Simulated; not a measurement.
**Band structure of BaHgO$_{2}$**

```
CELL_PARAMETERS angstrom
2.08010 1.20095 6.50285
-2.08010 1.20095 6.50285
0.00000 -2.40189 6.50285
ATOMIC_POSITIONS crystal
Ba 0.50000 0.50000 0.50000
Hg 0.00000 0.00000 0.00000
O 0.89839 0.89839 0.89839
O 0.10161 0.10161 0.10161
```

Atoms are numbered in the order listed.

The cell is the one relaxed in the Materials Project (mp-3915), not relaxed further here; entries there can be hypothetical.

Spin–orbit coupling is left out, though it moves levels of the heavy atoms by tenths of an eV or more.

All numbers below come from DFT, r2SCAN, all-electron LAPW, scalar-relativistic.

Settings: a Γ-centred 7×7×7 k mesh, Fermi–Dirac smearing of 0.02 eV, basis error target 0.5 meV/atom, no spin polarisation.

Points in fractions of the reciprocal vectors of this cell: Γ (0, 0, 0), T (0.5, 0.5, 0.5), H2 (0.811, 0.189, 0.5), H0 (0.5, -0.189, 0.189), L (0.5, 0, 0), S0 (0.345, -0.345, 0), S2 (0.655, 0, 0.345), F (0.5, 0, 0.5). The path joins them by straight lines in the order Γ–T–H2–H0–L–Γ–S0–S2–F; legs that retrace an earlier one aren't tabulated. Energies are in eV from the top of the valence band.

(1) Is there a gap, and where are the band edges?

(2) List the levels between -8 and 6 eV at the symmetry points.

## Answers

(1) 2.79 eV, indirect from L (0.5, 0, 0) to Γ.

(2) 
Γ: -6.71, -6.20 (×2), -5.89 (×2), -4.14, -1.84, -0.95 (×2), -0.87 (×2), 2.79
T: -6.49, -6.15 (×2), -5.89 (×2), -3.97, -2.46, -1.71 (×2), -0.06 (×2), 3.90, 5.00
H2: -6.45, -6.27, -6.19, -5.84, -5.80, -2.67, -1.86, -1.40, -1.19, -0.58, -0.18, 4.07, 4.24, 4.88
H0: -6.45, -6.27, -6.19, -5.84, -5.80, -2.67, -1.86, -1.40, -1.19, -0.58, -0.18, 4.07, 4.24, 4.88
L: -6.27, -6.20, -6.15, -5.93, -5.71, -2.72, -2.27, -1.79, -1.53, -0.06, 0.00, 3.10, 4.81, 5.67
S0: -6.44, -6.24, -6.21, -5.83, -5.81, -2.66, -1.83, -1.46, -1.22, -0.52, -0.17, 4.13, 4.16, 4.89
S2: -6.44, -6.24, -6.21, -5.83, -5.81, -2.66, -1.83, -1.46, -1.22, -0.52, -0.17, 4.13, 4.16, 4.89
F: -6.61, -6.32, -6.22, -5.95, -5.71, -2.89, -1.63, -1.14, -0.83, -0.79, -0.66, 3.30, 4.45, 5.70

The run behind this (4 atoms in its input) took 4.6 min of wall time on one thread (processor not recorded). The program was a development build.
